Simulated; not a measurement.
Crystal: FeO2.

```
Fe O
1.0
     1.49585    0.86363    4.92114
    -1.49585    0.86363    4.92114
     0.00000   -1.72726    4.92114
Fe O
1 2
Direct
  0.50000 0.50000 0.50000
  0.23208 0.23208 0.23208
  0.76792 0.76792 0.76792
```

The cell comes from a database or a generator and needn't be the stable form of this composition.

Alike in all runs: program unnamed; functional PBE; potentials or basis built-in PAW; cutoff 420 eV (not typed: the program's choice for these potentials); k mesh 10 × 10 × 10; occupations fermi-dirac, width 0.05 eV.

The same cell was started in several ways:

```tsv
start	free energy over the lowest (meV/atom)	net moment (μB)	site or absolute moments (μB)	gap
no spin polarisation	160.4	-	-	none (metal or under the smearing width)
collinear spin, ferromagnetic start of up to 3 μB	0.0	2.00	Fe +1.75; O +0.04	none (metal or under the smearing width)
collinear spin, program default start	0.0	2.00	Fe +1.75; O +0.04	none (metal or under the smearing width)
```

Allowing spin polarisation gains 160 meV/atom. A still lower state may exist.

Caveats: the cell is far from rest, so the order of the states can change on relaxing; semilocal functionals often make such compounds metallic where correlation or magnetic order opens a gap, which also shifts bond lengths; forces of over 1 eV/Å show positions far from the minimum, so gaps and moduli don't describe the material at rest; a cell with one magnetic atom can't hold antiferromagnetic order, which such compounds often take (some runs).

Cost: 3 timed runs behind this (PBE single point; inputs of 3 atoms) took 1.1 to 7.7 s of wall time each, on 2 threads of Intel Xeon 6975P-C (Granite Rapids). Launch command: `dft run input.yaml --threads 2 --pin off --max-ram 5632MiB --backend cpu --events-out ev --progress --plain --runs-dir out`. The hosts were shared, and the program was a development build.
